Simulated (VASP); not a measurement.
**SnS: dielectric tensor with PBE**

**Measured values to compare with.**

“Linear dichroism of the optical properties of SnS and SnSe van der Waals crystals”, 2024, arxiv:2409.17412 reports, for a bulk crystal of SnS at 20 K: band gap 1.16 eV (indirect).

The system is SnS.

```
CELL_PARAMETERS angstrom
11.20000 0.00000 0.00000
0.00000 3.98700 0.00000
0.00000 0.00000 4.33400
ATOMIC_POSITIONS crystal
Sn 0.88060 0.75000 0.88020
Sn 0.61940 0.25000 0.38020
Sn 0.38060 0.75000 0.61980
Sn 0.11940 0.25000 0.11980
S 0.14920 0.75000 0.52070
S 0.35080 0.25000 0.02070
S 0.64920 0.75000 0.97930
S 0.85080 0.25000 0.47930
```

```yaml
Program: VASP 6.6.1
Task: dielectric tensor
Functional: PBE
Potentials_or_basis: VASP PAW PBE potentials, release 64 (Sn_d, S)
Cutoff: 520 eV
k_mesh: 4 × 8 × 6
Occupations: gaussian, width 0.02 eV
Spin: no spin polarisation
Ladder: gaps
Further_INCAR_settings: ALGO = Fast; EDIFF = 1e-08
```

```json
{"Band gap on the k mesh": "0.98 eV, indirect (least direct gap 1.29 eV)", "Electronic dielectric tensor (diagonal)": "15.21, 15.57, 14.09", "Born charges (mean of the diagonal)": "Sn +3.63; S -3.63 e"}
```

Levels at points of the mesh, in eV from the valence-band top:
```csv
k point,band 36,band 37,band 38,band 39,band 40,band 41,band 42,band 43,band 44,band 45
"(0.00, 0.00, 0.00)",-2.09,-1.87,-1.14,-0.75,-0.49,0.98,2.97,3.01,3.08,3.40
"(0.50, 0.00, 0.00)",-2.23,-2.09,-2.09,-0.58,-0.58,2.69,2.69,2.75,2.75,4.11
"(0.00, 0.50, 0.00)",-2.03,-0.97,-0.97,-0.88,-0.88,1.32,1.32,1.72,1.72,2.22
"(0.50, 0.50, 0.00)",-2.36,-1.03,-1.03,-1.03,-1.03,1.69,1.69,1.69,1.69,2.64
"(0.00, 0.00, 0.50)",-1.75,-0.93,-0.93,-0.04,-0.04,1.55,1.55,2.03,2.03,2.24
"(0.50, 0.00, 0.50)",-2.14,-0.73,-0.73,0.00,0.00,1.50,1.50,1.99,1.99,2.29
"(0.00, 0.50, 0.50)",-3.33,-2.35,-2.35,-1.42,-1.42,2.85,2.85,3.04,3.04,4.60
"(0.50, 0.50, 0.50)",-3.85,-1.61,-1.61,-1.61,-1.61,2.69,2.69,2.69,2.69,4.57
```

Electronic dielectric tensor:
```
15.21  0.00  0.00
 0.00 15.57  0.00
 0.00  0.00 14.09
```

Born effective charge tensors (e):
atom 1, Sn
```
 3.68  0.00  0.21
 0.00  3.94  0.00
-0.63  0.00  3.28
```
atom 2, Sn
```
 3.68  0.00 -0.21
 0.00  3.94  0.00
 0.63  0.00  3.28
```
atom 3, Sn
```
 3.68  0.00 -0.21
 0.00  3.94  0.00
 0.63  0.00  3.28
```
atom 4, Sn
```
 3.68  0.00  0.21
 0.00  3.94  0.00
-0.63  0.00  3.28
```
atom 5, S
```
-3.68  0.00 -0.78
 0.00 -3.94  0.00
-0.58  0.00 -3.28
```
atom 6, S
```
-3.68  0.00  0.78
 0.00 -3.94  0.00
 0.58  0.00 -3.28
```
atom 7, S
```
-3.68  0.00  0.78
 0.00 -3.94  0.00
 0.58  0.00 -3.28
```
atom 8, S
```
-3.68  0.00 -0.78
 0.00 -3.94  0.00
-0.58  0.00 -3.28
```

Run time: 16 min on 4 MPI ranks on Intel(R) Xeon(R) 6975P-C (Granite Rapids), with other jobs on the host, peak memory 1.4 GiB a rank.

A measured gap of SnS is 1.16 eV (indirect; 20 K; “Linear dichroism of the optical properties of SnS and SnSe van der Waals crystals”, 2024, arxiv:2409.17412); the calculated 0.98 eV misses it by -0.18 eV. 2 values of this kind are on record (1.09 to 1.16 eV); this one was drawn at random. Spin-orbit coupling on Sn is left out. The value is that of PBE on a finite k mesh, which can miss the band edges, without temperature or zero-point motion. Semilocal functionals fall short of measured gaps as a rule.

Caveat: spin-orbit coupling is left out, which moves the levels of the heavy elements.
